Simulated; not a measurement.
Input and command of a plane-wave DFT calculation:

```yaml
crystal:
  lattice:
    - [0.0, 1.9958358603, 2.073595699]
    - [1.9958358603, 0.0, 2.073595699]
    - [1.9958358603, 1.9958358603, 0.0]
  atoms:
    - { symbol: Ag, position: [0.0, 0.0, 0.0] }
basis:
  ecutwfc: 420
kpoints:
  mp_grid: { grid: [24, 24, 24] }
hamiltonian:
  xc: pbe
scf:
  occupations: { method: gaussian, width: 0.15 }
output:
  forces: true
  stress: true
  eigenvalues: true
```

```bash
dft run input.yaml --threads 1 --pin off --max-ram 2560MiB --backend cpu --events-out ev --progress --plain --runs-dir out
```

Processor: Arm Neoverse V2, 1 thread, on a host shared with other jobs.

Problem. How long does it run, and how much memory does it take?

Solution. About 10 s on 1 thread of Arm Neoverse V2, with other jobs on the host, peak memory 0.48 GiB. It solves 14 bands at 1063 k points (the mesh reduced by symmetry) with about 331 plane waves, in 6 SCF iterations.
